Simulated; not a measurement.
Runs of the program on LuAs. The structure is cubic, space group Fm-3m (No. 225). Conventional cell: a = 5.676 Å, b = 5.676 Å, c = 5.676 Å, α = 90.00°, β = 90.00°, γ = 90.00°. Around Lu (site symmetry m-3m) lie 6 As at 2.84 Å. As (site symmetry m-3m) is surrounded by 6 Lu at 2.84 Å. The cell is a database's computed one.

```csv
task,level,potentials or basis,spin,cell,k mesh,cutoff (eV),pressure (GPa),relaxed volume (Å³/atom)
band structure,PBEsol,"all-electron LAPW, relativistic spinors","SOC, no magnetisation",as given,6 × 6 × 6,244,-3.1,-
band structure,BLYP,"all-electron LAPW, scalar-relativistic",off,as given,8 × 8 × 8,244,4.7,-
relaxation of cell and atoms,PBEsol+D4,"all-electron LAPW, scalar-relativistic",off,relaxed,8 × 8 × 8,-,0.0,(b)
band structure,revPBE,"all-electron LAPW, scalar-relativistic",off,as given,8 × 8 × 8,244,(a),-
relaxation of cell and atoms,PBEsol+D3(BJ),"all-electron LAPW, scalar-relativistic",off,relaxed,8 × 8 × 8,-,0.0,21.25
band structure,LDA,"all-electron LAPW, scalar-relativistic",off,as given,8 × 8 × 8,244,-5.5,-
relaxation of cell and atoms,revPBE,"all-electron LAPW, scalar-relativistic",off,relaxed,8 × 8 × 8,-,0.0,23.64
```

Alike in all rows: smearing fermi-dirac 0.05 eV; basis error allowed 0.001 eV/atom.

Q: Fill in the values left out.

A: (a) 2.6; (b) 21.73.

Caveats: the k mesh is thin for a metal, which can move the energy by tens of meV per atom (some runs).

The runs don't all hold the same shells in valence.

Runs at the PBE level aren't shown here.

Time and hardware: 7 timed runs behind this (inputs of 2 atoms) took 16 to 87 s of wall time each (median 34 s), on one thread of Arm Neoverse V1 or Intel Xeon Platinum 8259CL (Skylake/Cascade Lake). Of these: revPBE band structure, 16 s; BLYP band structure, 20 s; PBEsol+D4 cell relaxation, 39 s; PBEsol band structure with spin-orbit coupling, 87 s. This isn't a like-for-like benchmark. The hosts were shared, so the times are rough. The program was a development build.
